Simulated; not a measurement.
Ti2Ga (P6_3/mmc)

Method: DFT r2SCAN, scalar-relativistic, plane waves, PAW.

Settings: cutoff 500 eV, Γ-centred mesh 9×9×8 on the computed 6-atom cell, Gaussian smearing of 0.10 eV; no spin polarisation.

The structure is relaxed at this level of theory with its symmetry kept. Whether it is the stable form of this composition wasn't checked.

It takes space group P6_3/mmc (No. 194, hexagonal). Conventional cell: a = 4.502 Å, b = 4.502 Å, c = 5.456 Å, α = 90.00°, β = 90.00°, γ = 120.00°. Around Ti (site symmetry -6m2) lie 5 Ga at 2.60 to 2.73 Å and 6 Ti at 2.94 Å. Ti (site symmetry -3m) is surrounded by 8 Ti at 2.73 to 2.94 Å and 6 Ga at 2.94 Å. Ga (site symmetry -6m2) has 11 Ti at 2.60 to 2.94 Å as nearest neighbours.

```
Volume per atom                                                   : 15.96 Å³
Formation energy from the elements' standard states (uncorrected) : -0.463 eV/atom
Generalised Kohn–Sham band gap                                    : none (metal)
Density of states at the Fermi level                              : 6.62 states/eV per cell
Löwdin character within 0.5 eV of the Fermi level                 : Ti 3d 90 %
Bulk modulus                                                      : 129 GPa
Its pressure derivative                                           : 4.0
Bader charges (e)                                                 : Ti (2 in the cell) 0.90, Ti (2 in the cell) 0.77, Ga (2 in the cell) -1.67
```

Cost: 8 of the runs behind this (inputs of 2 to 6 atoms) needed 15 s to 2 min of wall time each (median 70 s), on 1 to 4 threads of Intel Xeon 6975P-C (Granite Rapids), where recorded. Among them: r2SCAN fixed-volume relaxation (4 runs), 60 to 77 s each on one thread; r2SCAN single point, 1.8 min on one thread; r2SCAN cell relaxation, 2 min on one thread. This isn't a like-for-like benchmark. Some hosts were shared, and the program was a development build.
